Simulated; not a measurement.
# MgF2: a test of stability by relaxation, part 3 of 3

This session takes MgF2 and sets out to break the symmetry and see whether a relaxation comes back and disturb the structure and relax it again.

DFT PBE, scalar-relativistic, plane waves, PAW. The steps go on from the part before.

**10. Relaxation of the disturbed structure**

Contents of input.yaml:

```yaml
crystal:
  lattice:
    - [4.7566517677, 0.2222583041, -0.037610419]
    - [0.2222583041, 4.5053468995, -0.1241684759]
    - [-0.024758693, -0.0817392962, 2.8062651664]
  atoms:
    - { symbol: Mg, position: [0.0052938752, -0.0023774547, -0.0028248972] }
    - { symbol: Mg, position: [0.5024966982, 0.4940110488, 0.4972694441] }
    - { symbol: F, position: [0.2977538129, 0.305188743, -0.0065193968] }
    - { symbol: F, position: [0.1924398211, 0.805512934, 0.5098571334] }
    - { symbol: F, position: [0.7038421435, 0.6965094286, -0.0002876857] }
    - { symbol: F, position: [0.7981736491, 0.2011553002, 0.5025054022] }
basis:
  ecutwfc: 420
kpoints:
  mp_grid: { grid: [6, 6, 8] }
hamiltonian:
  xc: pbe
scf:
  occupations: { method: gaussian, width: 0.05 }
output:
  forces: true
  stress: true
  eigenvalues: true
  write_density: true
  write_potential: true
  elf: true
  volumetric_format: npy
relax:
  adjacent_minimum: "off"
  f_tol: 0.01
  max_steps: 80
  cell: { stress_tol: 0.1 }
```

Run with:

```
$ dft run input.yaml --threads 1 --pin off --max-ram 2560MiB --backend cpu --events-out ev --progress --plain --runs-dir out
```

What it wrote:

```text
Warning: RAYON_NUM_THREADS=1 ignored (pool sized by the plan → 1); use --threads N
Engine: dft, aarch64-unknown-linux-gnu
Pseudopotentials: kind: paw
Pseudopotential: Mg, paw, valence charge 10, recommended cutoff 420 eV (normal), Mg.paw
Pseudopotential: F, paw, valence charge 7, recommended cutoff 420 eV (normal), F.paw
Functional definition: PBE
  parameter kappa = 0.804
  parameter beta = 0.06672455060314922
  exchange = pbe_x(kappa = kappa, mu = beta*pi^2/3)
  correlation = pbe_c(beta = beta)
Crystal: 6 atoms, lattice volume = 59.950 Å³
Basis set: ecut = 420 eV, 1183 PW (Γ), exchange–correlation on 64×64×40 points (8 copies of the dense FFT grid, shifted against one another)
Bands: 30, of which v1, the nominal top of the filled ones, is band 24 counted from 1 (23 counted from 0)
Symmetry: 1 space group operations
Space group: P1 (ITA 1), of the structure as read, at distance tolerance 3.9e-5 Å
k-points: 148 of 288 (time reversal used)
Non-local potential: Mg, projectors of the file, l = 0: 3, l = 1: 2, l = 2: 1
Non-local potential: F, projectors of the file, l = 0: 2, l = 1: 2, l = 2: 1
PAW form: soft (Blöchl's): semilocal exchange-correlation on the pseudo side does not see the compensation charge
PAW one-centre angular grid: Mg, 110 points (default); XC on 64 Gauss nodes
PAW one-centre angular grid: F, 110 points (default); XC on 64 Gauss nodes
Initial density: superposition of atomic densities (neutral atoms: chi_scale 0, normalization atom), corrected by the library's trained network
Initial wavefunctions: pseudopotential atomic-orbital guess
Functional: x = pbe(κ = 0.804, μ = 0.2195149727645171), c = pbe(β = 0.06672455060314922)
SCF iter   1: F=—  HF=-7090.220151 eV  |F-HF|=—  |Δ(HF+E_count)|=         —  Δρ=1.19e-3  dr2=3.95e-4  ethr=1.77e-3  ⟨swp⟩=6.0  Hψ=20328  notcnv=0  defer=8
preconditioner: auto → none  [insulator: Δε(μ)=7.693 eV  Ē_g=20.612 eV  σ=0.050 eV  W_gap=1.00  n_scr=16 (ndim 8)  ℏωp=27.1 eV  f_vac=0.079  D(μ)=0.00/eV (n_scr^D=0)  ε∞_Penn≈2.7]
SCF iter   2: F=—  HF=-7090.220248 eV  |F-HF|=—  |Δ(HF+E_count)|=   9.73e-5  Δρ=6.59e-4  dr2=8.93e-5  ethr=8.24e-7  ⟨swp⟩=2.3  Hψ=9260  notcnv=0  defer=13
SCF iter   3: F=—  HF=-7090.220176 eV  |F-HF|=—  |Δ(HF+E_count)|=   7.18e-5  Δρ=2.71e-4  dr2=1.83e-5  ethr=1.86e-7  ⟨swp⟩=2.0  Hψ=7753  notcnv=0  defer=13
SCF iter   4: F=—  HF=-7090.220217 eV  |F-HF|=—  |Δ(HF+E_count)|=   4.08e-5  Δρ=1.31e-4  dr2=5.74e-6  ethr=3.82e-8  ⟨swp⟩=2.0  Hψ=7761  notcnv=0  defer=13
SCF iter   5: F=—  HF=-7090.220215 eV  |F-HF|=—  |Δ(HF+E_count)|=   1.53e-6  Δρ=2.52e-5  dr2=1.53e-7  ethr=1.20e-8  ⟨swp⟩=2.0  Hψ=6109  notcnv=0  defer=13
SCF iter   6: F=—  HF=-7090.220216 eV  |F-HF|=—  |Δ(HF+E_count)|=   6.55e-8  Δρ=2.12e-5  dr2=1.37e-7  ethr=2.08e-10  ⟨swp⟩=11.8  Hψ=37075  notcnv=0
SCF iter   7: F=-7090.220215 eV  HF=-7090.220215 eV  |F-HF|=3.14e-9  |Δ(HF+E_count)|=   4.44e-8  Δρ=3.90e-6  dr2=3.19e-9  ethr=2.08e-10  ⟨swp⟩=6.6  Hψ=27875  notcnv=0
SCF 1 converged in 7 iterations: F = -7090.220215 eV  dr2 = 3.19e-9
relax step   1: F+E_penalty+E_count = -7090.22021548 eV  Δ(F+E_penalty+E_count) = +0.000e0 eV  max|allowed force component| = 1.099e0 eV/Å  Δτ_max = 0.0000 Å  P = +19.158 GPa  Ω = 59.950 Å³  (7 SCF iters, dr2 threshold 1.00e-7 eV, accepted)
Crystal: 6 atoms, lattice volume = 62.671 Å³
Basis set: ecut = 420 eV, 1233 PW (Γ), exchange–correlation on 64×64×40 points (8 copies of the dense FFT grid, shifted against one another)
Initial density: handed on by an earlier stage of this run
Initial wavefunctions: those handed on with the density
iter 1 solved again at ethr=3.60e-5 eV; its pass at ethr=3.10e-3 eV (dr2=1.73e-2 eV) is discarded
SCF iter   1: F=—  HF=-7090.695404 eV  |F-HF|=—  |Δ(HF+E_count)|=         —  Δρ=7.08e-3  dr2=1.70e-2  ethr=3.60e-5  ⟨swp⟩=2.2  Hψ=25612  notcnv=0
preconditioner: auto → Resta (q_TF=auto, 2.610 Å⁻¹)  ε∞=2.7  [insulator: Δε(μ)=7.478 eV  Ē_g=20.218 eV  σ=0.050 eV  W_gap=1.00  n_scr=18 (ndim 8)  ℏωp=26.5 eV  f_vac=0.097  D(μ)=0.00/eV (n_scr^D=0)  ε∞_Penn≈2.7]
SCF iter   2: F=—  HF=-7090.691505 eV  |F-HF|=—  |Δ(HF+E_count)|=   3.90e-3  Δρ=3.22e-3  dr2=4.06e-3  ethr=3.54e-5  ⟨swp⟩=2.4  Hψ=7719  notcnv=0
SCF iter   3: F=—  HF=-7090.691159 eV  |F-HF|=—  |Δ(HF+E_count)|=   3.46e-4  Δρ=1.26e-3  dr2=7.57e-4  ethr=8.46e-6  ⟨swp⟩=2.0  Hψ=6885  notcnv=0
SCF iter   4: F=—  HF=-7090.691126 eV  |F-HF|=—  |Δ(HF+E_count)|=   3.35e-5  Δρ=2.72e-4  dr2=4.12e-5  ethr=1.58e-6  ⟨swp⟩=2.0  Hψ=6675  notcnv=0
SCF iter   5: F=—  HF=-7090.691189 eV  |F-HF|=—  |Δ(HF+E_count)|=   6.36e-5  Δρ=1.21e-4  dr2=4.74e-6  ethr=8.59e-8  ⟨swp⟩=2.0  Hψ=6409  notcnv=0
SCF iter   6: F=—  HF=-7090.691191 eV  |F-HF|=—  |Δ(HF+E_count)|=   2.07e-6  Δρ=4.34e-5  dr2=7.53e-7  ethr=9.88e-9  ⟨swp⟩=2.0  Hψ=6545  notcnv=0
SCF iter   7: F=-7090.691192 eV  HF=-7090.691191 eV  |F-HF|=6.64e-8  |Δ(HF+E_count)|=   2.24e-7  Δρ=9.31e-6  dr2=3.54e-8  ethr=1.25e-9  ⟨swp⟩=9.9  Hψ=32614  notcnv=0
SCF 2 converged in 7 iterations: F = -7090.691192 eV  dr2 = 3.54e-8
relax step   2: F+E_penalty+E_count = -7090.69119153 eV  Δ(F+E_penalty+E_count) = -4.710e-1 eV  max|allowed force component| = 7.133e-1 eV/Å  Δτ_max = 0.0320 Å  P = +10.904 GPa  Ω = 62.671 Å³  energy of the carried Pulay correction = -1.214e-2 eV  (7 SCF iters, dr2 threshold 6.00e-7 eV, accepted)
Crystal: 6 atoms, lattice volume = 66.347 Å³
Basis set: ecut = 420 eV, 1283 PW (Γ), exchange–correlation on 64×64×40 points (8 copies of the dense FFT grid, shifted against one another)
iter 1 solved again at ethr=7.31e-5 eV; its pass at ethr=3.10e-3 eV (dr2=3.51e-2 eV) is discarded
SCF iter   1: F=—  HF=-7090.979627 eV  |F-HF|=—  |Δ(HF+E_count)|=         —  Δρ=8.95e-3  dr2=3.51e-2  ethr=7.31e-5  ⟨swp⟩=2.0  Hψ=25251  notcnv=0
preconditioner: auto → Resta (q_TF=auto, 2.585 Å⁻¹)  ε∞=2.7  [insulator: Δε(μ)=7.071 eV  Ē_g=19.609 eV  σ=0.050 eV  W_gap=1.00  n_scr=18 (ndim 8)  ℏωp=25.8 eV  f_vac=0.113  D(μ)=0.00/eV (n_scr^D=0)  ε∞_Penn≈2.7]
SCF iter   2: F=—  HF=-7090.970225 eV  |F-HF|=—  |Δ(HF+E_count)|=   9.40e-3  Δρ=4.09e-3  dr2=9.48e-3  ethr=7.31e-5  ⟨swp⟩=3.0  Hψ=8396  notcnv=0
SCF iter   3: F=—  HF=-7090.968383 eV  |F-HF|=—  |Δ(HF+E_count)|=   1.84e-3  Δρ=1.88e-3  dr2=1.73e-3  ethr=1.97e-5  ⟨swp⟩=2.1  Hψ=7143  notcnv=0  defer=2
SCF iter   4: F=—  HF=-7090.968106 eV  |F-HF|=—  |Δ(HF+E_count)|=   2.77e-4  Δρ=3.73e-4  dr2=8.60e-5  ethr=3.60e-6  ⟨swp⟩=2.0  Hψ=6757  notcnv=0  defer=2
SCF iter   5: F=—  HF=-7090.968762 eV  |F-HF|=—  |Δ(HF+E_count)|=   6.56e-4  Δρ=1.56e-4  dr2=9.68e-6  ethr=1.79e-7  ⟨swp⟩=2.0  Hψ=6214  notcnv=0  defer=2
SCF iter   6: F=—  HF=-7090.968767 eV  |F-HF|=—  |Δ(HF+E_count)|=   4.74e-6  Δρ=7.32e-5  dr2=2.29e-6  ethr=2.02e-8  ⟨swp⟩=2.0  Hψ=6762  notcnv=0  defer=2
SCF iter   7: F=-7090.968767 eV  HF=-7090.968767 eV  |F-HF|=1.30e-7  |Δ(HF+E_count)|=   1.61e-7  Δρ=1.33e-5  dr2=7.63e-8  ethr=1.25e-9  ⟨swp⟩=10.2  Hψ=35362  notcnv=0
SCF 3 converged in 7 iterations: F = -7090.968767 eV  dr2 = 7.63e-8
  Residual-converged pass: ⟨swp⟩=1.0  Hψ=5035  notcnv=0  max |occ|·‖R‖ = 7.1e-9 eV (tolerance 1.0e-8 eV)  dr2=7.63e-8  dr2_onsite=1.09e-8  max |Δocc| = 0.0e0
relax step   3: F+E_penalty+E_count = -7090.96876725 eV  Δ(F+E_penalty+E_count) = -2.776e-1 eV  max|allowed force component| = 2.020e-1 eV/Å  Δτ_max = 0.0292 Å  P = +0.770 GPa  Ω = 66.347 Å³  energy of the carried Pulay correction = -2.772e-2 eV  (7 SCF iters, dr2 threshold 6.00e-7 eV, accepted)
[... from here on, the SCF cycles and remarks between the steps are left out ...]
relax step   4: F+E_penalty+E_count = -7090.98171913 eV  Δ(F+E_penalty+E_count) = -1.295e-2 eV  max|allowed force component| = 2.451e-2 eV/Å  Δτ_max = 0.0222 Å  P = -0.164 GPa  Ω = 66.690 Å³  energy of the carried Pulay correction = -2.912e-2 eV  (5 SCF iters, dr2 threshold 6.00e-7 eV, accepted)
relax step   5: F+E_penalty+E_count = -7090.98229531 eV  Δ(F+E_penalty+E_count) = -5.762e-4 eV  max|allowed force component| = 7.964e-4 eV/Å  Δτ_max = 0.0030 Å  P = +0.001 GPa  Ω = 66.617 Å³  energy of the carried Pulay correction = -2.882e-2 eV  (4 SCF iters, dr2 threshold 5.66e-7 eV, accepted)
relax step   6: F+E_penalty+E_count = -7091.08735607 eV  Δ(F+E_penalty+E_count) = -1.051e-1 eV  max|allowed force component| = 2.138e-3 eV/Å  Δτ_max = 0.0000 Å  P = +2.494 GPa  Ω = 66.617 Å³  stress off target by 4.19e0 GPa  SCF on the basis re-selected at this cell (its energy is not comparable with the rows above)  (7 SCF iters)
relax step   7: F+E_penalty+E_count = -7091.10237244 eV  Δ(F+E_penalty+E_count) = -1.502e-2 eV  max|allowed force component| = 5.560e-3 eV/Å  Δτ_max = 0.0114 Å  P = +0.414 GPa  Ω = 67.927 Å³  energy of the carried Pulay correction = -5.816e-3 eV  (6 SCF iters, dr2 threshold 6.00e-7 eV, accepted)
relax step   8: F+E_penalty+E_count = -7091.10167380 eV  Δ(F+E_penalty+E_count) = +6.986e-4 eV  max|allowed force component| = 1.675e-3 eV/Å  Δτ_max = 0.0070 Å  P = +0.000 GPa  Ω = 68.209 Å³  energy of the carried Pulay correction = -7.227e-3 eV  (5 SCF iters, dr2 threshold 6.00e-7 eV, accepted)
relax step   9: F+E_penalty+E_count = -7091.11029706 eV  Δ(F+E_penalty+E_count) = -8.623e-3 eV  max|allowed force component| = 1.523e-3 eV/Å  Δτ_max = 0.0000 Å  P = +0.092 GPa  Ω = 68.209 Å³  stress off target by 2.49e-1 GPa  SCF on the basis re-selected at this cell (its energy is not comparable with the rows above)  (6 SCF iters)
relax step  10: F+E_penalty+E_count = -7091.11018629 eV  Δ(F+E_penalty+E_count) = +1.108e-4 eV  max|allowed force component| = 4.108e-4 eV/Å  Δτ_max = 0.0035 Å  P = +0.003 GPa  Ω = 68.269 Å³  energy of the carried Pulay correction = -2.420e-4 eV  (4 SCF iters, dr2 threshold 1.55e-7 eV, accepted)
iter 1 solved again at ethr=4.29e-8 eV; its pass at ethr=3.10e-3 eV (dr2=2.06e-5 eV) is discarded
SCF iter   1: F=—  HF=-7091.110439 eV  |F-HF|=—  |Δ(HF+E_count)|=         —  Δρ=3.13e-5  dr2=1.77e-7  ethr=4.29e-8  ⟨swp⟩=3.6  Hψ=31900  notcnv=0
preconditioner: auto → Resta (q_TF=auto, 2.573 Å⁻¹)  ε∞=2.7  [insulator: Δε(μ)=6.835 eV  Ē_g=19.299 eV  σ=0.050 eV  W_gap=1.00  n_scr=18 (ndim 8)  ℏωp=25.4 eV  f_vac=0.106  D(μ)=0.00/eV (n_scr^D=0)  ε∞_Penn≈2.7]
SCF iter   2: F=—  HF=-7091.110468 eV  |F-HF|=—  |Δ(HF+E_count)|=   2.84e-5  Δρ=1.33e-5  dr2=2.92e-8  ethr=3.69e-10  ⟨swp⟩=2.1  Hψ=8017  notcnv=0
SCF iter   3: F=—  HF=-7091.110468 eV  |F-HF|=—  |Δ(HF+E_count)|=   4.61e-7  Δρ=6.24e-6  dr2=9.00e-9  ethr=6.07e-11  ⟨swp⟩=2.4  Hψ=6840  notcnv=0
SCF iter   4: F=—  HF=-7091.110468 eV  |F-HF|=—  |Δ(HF+E_count)|=   1.17e-7  Δρ=1.60e-6  dr2=1.00e-9  ethr=1.87e-11  ⟨swp⟩=2.0  Hψ=6483  notcnv=0
SCF iter   5: F=-7091.110468 eV  HF=-7091.110468 eV  |F-HF|=7.52e-10  |Δ(HF+E_count)|=  1.14e-10  Δρ=5.86e-7  dr2=1.02e-10  ethr=1.00e-12  ⟨swp⟩=7.0  Hψ=21016  notcnv=0
SCF 11 converged in 5 iterations: F = -7091.110468 eV  dr2 = 1.02e-10
relax step  11: F+E_penalty+E_count = -7091.11046809 eV  Δ(F+E_penalty+E_count) = -2.818e-4 eV  max|allowed force component| = 4.376e-4 eV/Å  Δτ_max = 0.0000 Å  P = +0.006 GPa  Ω = 68.269 Å³  stress off target by 3.60e-2 GPa  SCF on the basis re-selected at this cell (its energy is not comparable with the rows above)  (5 SCF iters)
basis re-selected at this cell: Δ(F+E_penalty+E_count) = -2.818e-4 eV, ΔP = +0.003 GPa vs the last step (what re-selecting the basis moved, of the pressure what is left beyond the Pulay correction that the steps carried, after the strain that the cell walked since its last selection, with what the two solves' SCF thresholds leave and, on support functions, any second-order correction that the steps lacked; it is no measure of the basis error at this ecutwfc). This SCF's stress stands 3.60e-2 GPa from its target on what of the cell is left free (relax.cell.stress_tol is 1.00e-1 GPa) and its largest allowed force component is 4.38e-4 eV/Å (relax.f_tol is 1.00e-2 eV/Å): within both
SCF converged after 5 iterations
Free energy (F): -7091.110468 eV
Harris-Foulkes:  -7091.110468 eV  (|F-HF|=7.52e-10)
Internal energy: -7091.110468 eV  (E = F + TS)
E sigma→0 (E₀):  -7091.110468 eV
Fermi energy:    5.429734 eV
--- Per-component energies (eV) ---
  E_band       = -839.150461
  E_kinetic    = 985.187403
  E_local      = -5389.063725  (includes V_loc(G=0)·N_el)
  E_nonlocal   = 483.615180
  E_hartree    = 1945.103129
  E_xc         = -380.239635
  E_vxc        = -487.830904  (∫ρ·V_xc dr)
  E_paw        = -1387.945589  (= ΣΔE_a)
  E_vpaw       = -321.273536  (= ΣTr[D̂ρ^β])
  E_aug_tail   = 0.008442  (compensation charges beyond the density's cutoff)
  E_ewald      = -3347.775672
  E_smearing   = -0.000000  (= −TS)
  E_closure    = 0.000000  (closes the sum)
  Σ components = -7091.110468   (vs F -7091.110468, Δ=0.00e0)
--- Forces (eV/Å), atoms counted from 1 ---
  atom   1  Mg     0.00004659    -0.00005814    -0.00020975
  atom   2  Mg     0.00002979    -0.00007282     0.00000113
  atom   3  F     -0.00007069     0.00038605    -0.00007548
  atom   4  F      0.00009855     0.00043762     0.00006894
  atom   5  F      0.00006884    -0.00032602     0.00012503
  atom   6  F     -0.00017332    -0.00036678     0.00009016
  max |Σ_I F_I| component: 2.34e-7 eV/Å
--- Stress (GPa, compression-positive) ---
       -0.023975      -0.006206       0.000918
       -0.006206       0.017757       0.014043
        0.000918       0.014043       0.024914
  P = ⅓ Tr σ = 0.0062 GPa (0.062 kbar)
--- Band table (eV; the first three rows and the last of 148) ---
  k-point 0: bands = ["-69.0083", "-69.0076", "-35.7840", "-35.7838", "-35.7601", "-35.7599", "-35.7553", "-35.7524", "-18.5639", "-17.8205", "-17.8191", "-17.7653", "-1.8802", "-0.3024", "0.0296", "0.0319", "0.2109", "0.2257", "0.8488", "0.8507", "1.2989", "1.6987", "1.7014", "2.0124", "8.8471", "14.0087", "14.0106", "15.4822", "16.1534", "17.3471"]
  k-point 1: bands = ["-69.0080", "-69.0073", "-35.7826", "-35.7824", "-35.7606", "-35.7600", "-35.7598", "-35.7580", "-18.5118", "-17.8122", "-17.8109", "-17.7709", "-1.7869", "-0.2039", "0.0695", "0.0764", "0.0789", "0.1728", "0.7172", "0.7192", "1.0205", "1.6510", "1.6536", "1.9431", "9.3018", "14.3503", "14.3519", "15.6682", "16.1889", "17.2733"]
  k-point 2: bands = ["-69.0073", "-69.0067", "-35.7790", "-35.7788", "-35.7734", "-35.7715", "-35.7597", "-35.7595", "-18.3711", "-17.7984", "-17.7921", "-17.7911", "-1.5307", "-0.2283", "-0.0169", "0.0758", "0.1522", "0.1550", "0.4345", "0.4770", "0.4790", "1.5160", "1.5182", "1.7347", "10.4483", "15.2145", "15.2151", "15.7570", "16.3221", "17.1249"]
  k-point 147: bands = ["-69.0062", "-69.0060", "-35.7911", "-35.7909", "-35.7737", "-35.7735", "-35.7599", "-35.7597", "-17.9607", "-17.9600", "-17.8004", "-17.7999", "-1.5644", "-1.5644", "-0.8288", "-0.8286", "0.6005", "0.6006", "0.6747", "0.6751", "1.4456", "1.4461", "1.5490", "1.5491", "14.8720", "14.8724", "15.1110", "15.1113", "16.3044", "16.3046"]
--- Relaxed structure (8 steps of the walk, 8 accepted, 3 SCFs on fresh bases) ---
  F+E_penalty+E_count = -7091.11046809 eV   max|allowed force component| = 4.376e-4 eV/Å   (the final SCF, on the basis selected at the relaxed cell)
  cell:  # Å, volume = 68.2694 Å³
    - [4.70093447115939, 6.48151697041912e-5, -3.726377297403466e-5]
    - [0.00027404154095759647, 4.696289280016976, -0.0006794376600247065]
    - [-2.2174181481232624e-5, -0.00040151248075578905, 3.0923385622581145]
  atoms:
    - { symbol: Mg, position: [-1.2477512061289893e-6, 1.569803135779421e-6, 8.04690782694223e-6] }
    - { symbol: Mg, position: [0.49999908854785646, 0.5000016744323897, 0.49999789704887465] }
    - { symbol: F, position: [0.303761467017835, 0.3033716428329621, -3.2643682308717886e-5] }
    - { symbol: F, position: [0.19623713095487735, 0.8033709028362914, 0.4999675810058639] }
    - { symbol: F, position: [0.6962401902264918, 0.6966258858447996, 2.7665484742358544e-5] }
    - { symbol: F, position: [0.8037633710041447, 0.19662832415042034, 0.5000314532350004] }
```

Wall time 11 min (1 thread of Arm Neoverse N1, shared host); peak memory 0.53 GiB.

Step by step:

```
step  energy from step 1 (eV/cell)  largest force component (eV/Å)  pressure (GPa)  volume (Å³)
   1                        0.0000                          1.0994           19.16        59.95
   2                       -0.4710                          0.7133           10.90        62.67
   3                       -0.7486                          0.2020            0.77        66.35
   4                       -0.7615                          0.0245           -0.16        66.69
   5                       -0.7621                          0.0008            0.00        66.62
   6                       -0.8671                          0.0021            2.49        66.62
   7                       -0.8822                          0.0056            0.41        67.93
   8                       -0.8815                          0.0017            0.00        68.21
   9                       -0.8901                          0.0015            0.09        68.21
  10                       -0.8900                          0.0004            0.00        68.27
  11                       -0.8903                          0.0004            0.01        68.27
```

Step 1 is the start. Steps 6, 9, 11 each repeat the geometry before them on a plane-wave basis chosen anew, so the energy can jump there without any move.

|  | before | after | change |
| --- | --- | --- | --- |
| a (Å) | 4.762 | 4.701 | -1.3 % |
| b (Å) | 4.513 | 4.696 | +4.1 % |
| c (Å) | 2.808 | 3.092 | +10.1 % |
| α (°) | 93.27 | 90.02 | -3.5 % |
| β (°) | 91.03 | 90.00 | -1.1 % |
| γ (°) | 84.49 | 90.00 | +6.5 % |
| volume (Å³/atom) | 9.99 | 11.38 | +13.9 % |
| shortest distance (Å) | 1.783 | 2.017 | +13.1 % |
| space group (0.01 Å) | P1 | P4_2/mnm | changed |

Density in a lattice plane of the grid's cell (edges 4.70 and 4.70 Å, at 0.000 of the third edge), which holds Mg and F.

Ten even steps from ' ' (0.02 e/Å³) to '@' (31.44 e/Å³):
```
**++..                                      ::++
::..                                          ..
                                                
                                ....            
                              ..::--::..        
                              ::--==--..        
                              ..----::..        
                                ......          
                                                
                                                
                                                
            ......                              
          ..::----..                            
          ..--==--::                            
          ..::--::..                            
              ....                              
                                                
::..                                          ..
**++::                                      ::++
@@##--                                      --##
```
Columns run along the first of these edges and rows up along the second, over one cell in 24 and 20 even steps from the bottom left corner. Atoms in the plane (fractional): Mg at (1.00, 0.00), F at (0.30, 0.30), F at (0.70, 0.70).

ELF in the same plane.

Ten even steps from ' ' (0.01) to '@' (0.82):
```
--==++--                    ..::::::..    --++==
======..                ..--++**####**--  ..--==
::::..                  --**%%@@@@@@@@##==..  ..
                      ::++%%@@@@@@@@@@@@%%==..  
                      --##@@@@@@%%##%%@@@@%%==  
                      --##@@@@%%**++##@@@@%%++..
                      ::**@@@@@@####%%@@@@%%++..
                      ..==##@@@@@@@@@@@@@@##==..
          ..::--::..    ..==##%%@@@@@@%%##++::  
      ::==++######++--..  ..--++######++==::    
    ::++##%%@@@@@@%%##==..    ..::--::..        
  ..==##@@@@@@@@@@@@@@##==..                    
  ..++%%@@@@%%####@@@@@@**::                    
  ..++%%@@@@##++**%%@@@@##--                    
    ==%%@@@@%%##%%@@@@@@##--                    
    ..==%%@@@@@@@@@@@@%%++::                    
::..  ..==##@@@@@@@@%%**--                  ..::
====--..  --**####**++--..                ..====
--==++--    ..::::::..                    --++==
::--====..                              ..====--
```
Columns run along the first of these edges and rows up along the second, over one cell in 24 and 20 even steps from the bottom left corner. Atoms in the plane (fractional): Mg at (1.00, 0.00), F at (0.30, 0.30), F at (0.70, 0.70).

Both are smooth fields of the valence electrons: close to the nuclei they are not physical.

Outside the cores ELF peaks at 0.82 in the shell around F, 0.5 Å from F.

**11. Summary of results**

This closing draws on all 3 parts. 

| quantity | value |
| --- | --- |
| cost of the disturbance (test of stability by relaxation, step 4) | 330.0 meV/atom |
| end of the relaxation, from the reference (test of stability by relaxation, step 4) | -0.0 meV/atom |
| final space group (test of stability by relaxation, step 4) | P4_2/mnm (tolerance 0.05 Å; reference P4_2/mnm) |
| volume change (test of stability by relaxation, step 4) | +0.00 % |
| cost of the disturbance (test of stability by relaxation, step 8) | 148.4 meV/atom |
| end of the relaxation, from the reference (test of stability by relaxation, step 8) | +0.0 meV/atom |
| final space group (test of stability by relaxation, step 8) | P4_2/mnm (tolerance 0.05 Å; reference P4_2/mnm) |
| volume change (test of stability by relaxation, step 8) | +0.02 % |
| step 3, run with n_extra_bands 8 (against step 2) | 0.0 meV/atom |
| step 6, run with xc lda, lower_state_search light, preconditioner kerker_dos, ecutwfc left out (against step 5) | converged; the pressure goes from 15.3 to 6.6 GPa; the gap on the mesh goes from 6.71 to 6.36 eV |

What this shows: Test of stability by relaxation, step 4: it comes back to the reference (within 1.5 meV/atom), so the structure resists this disturbance. Test of stability by relaxation, step 8: it comes back to the reference (within 1.5 meV/atom), so the structure resists this disturbance.
